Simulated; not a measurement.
# One atom moved over a plane in ZrS₂

Level of theory: DFT PBE+D3(BJ), scalar-relativistic, plane waves, PAW. The runs took a 420 eV cutoff, a Γ-centred 12×12×6 mesh and Gaussian smearing (0.05 eV). No spin polarisation. Energies are free energies at this smearing, counted from the undisturbed cell; pressure is positive in compression.

Zero of the scan (as given, not relaxed at this level; it stands at 0.3 GPa):

```
Zr S
1.0
     3.63000    0.00000    0.00000
    -1.81500    3.14367    0.00000
     0.00000    0.00000    5.85000
Zr S
1 2
Direct
  0.00000 0.00000 0.00000
  0.33333 0.66667 0.24920
  0.66667 0.33333 0.75080
```

Atom 1 (Zr) is moved by p along (0.000, 1.000, 0.000) and q along (0.000, 0.000, 1.000) (Å), all else fixed. Points are written (p, q).

p was sampled at -0.600, -0.300, 0.000, 0.300, 0.600 and q at -0.600, -0.300, 0.000, 0.300, 0.600.

Q: Where on the computed points is the energy highest, and how high?

A: At (-0.600, -0.600), (0.600, 0.600): 8.72 eV/cell.

Q: Away from (0, 0), which computed point is lowest?

A: (-0.300, 0.000), (0.300, 0.000): 0.22 eV/cell.

The map, in eV/cell:

```
 p \ q  -0.600  -0.300  0.000  0.300  0.600
-0.600    8.72    3.76   1.38   1.79   4.38
-0.300    3.65    1.20   0.22   0.95   3.16
 0.000    2.53    0.66   0.00   0.66   2.53
 0.300    3.16    0.95   0.22   1.20   3.65
 0.600    4.38    1.79   1.38   3.76   8.72
```

Cost: 13 runs of about 8.3 core-minutes in all, on Intel Xeon Processor @ 2.50GHz (Skylake/Cascade Lake) (shared hosts).